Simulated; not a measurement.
## SrBiBrO$_{2}$: reading a single point

```
Bi O Br Sr
1.0
     5.77987    0.00000    0.00000
     2.88993   -6.42594    0.00000
     0.00000    0.00000   -5.65801
Bi O Br Sr
2 4 2 2
Cartesian
  2.8899 -5.4029 -4.2435
  5.7799 -1.0230 -1.4145
  1.4276 0.0000 0.0000
  4.3522 0.0000 -2.8290
  4.3522 0.0000 0.0000
  1.4276 0.0000 -2.8290
  5.7799 -3.2695 -4.2435
  2.8899 -3.1564 -1.4145
  2.8899 -1.3584 -4.2435
  5.7799 -5.0675 -1.4145
```

Level: PBEsol, no spin polarisation; 420 eV; 5×5×5 Γ-centred mesh; fermi-dirac occupations (width 0.0271 eV); the program, fixed geometry.

- Electronic structure: The gap is 3.01 eV, indirect (the least direct gap found is 3.28 eV).
- Formation energy: -1.98 eV an atom against the elements' usual phases (free molecules for gases, crystals otherwise, with no correction for O₂ or N₂), so it is bound against them; other compounds may still compete. Relaxing would lower it.
- Stress: The pressure is -2.2 GPa (compression positive), so with the atoms held at these fractions the cell would first shrink; the forces are large, so a full relaxation may end otherwise. The principal stresses -3.6, -1.6, -1.5 GPa differ, so its shape would change too.
- Charges: Bader charges in e: Sr +1.57, Bi +1.66, Br -0.77, O -1.23. In the mean Bi gives up most and O takes most.
- Forces: The largest is on O3 (and as large on other atoms): 1.06 eV/Å, components (-1.06, 0.00, 0.00). It makes 51° with the line to a nearest neighbour, Bi1 at 2.26 Å.

Origin: a database entry at a rescaled volume. Caveats: no spin-orbit coupling, which can shift this gap by tenths of an eV.

Cost: the run behind this (10 atoms in its input) took 87 s of wall time on one thread (processor not recorded). The program was a development build.
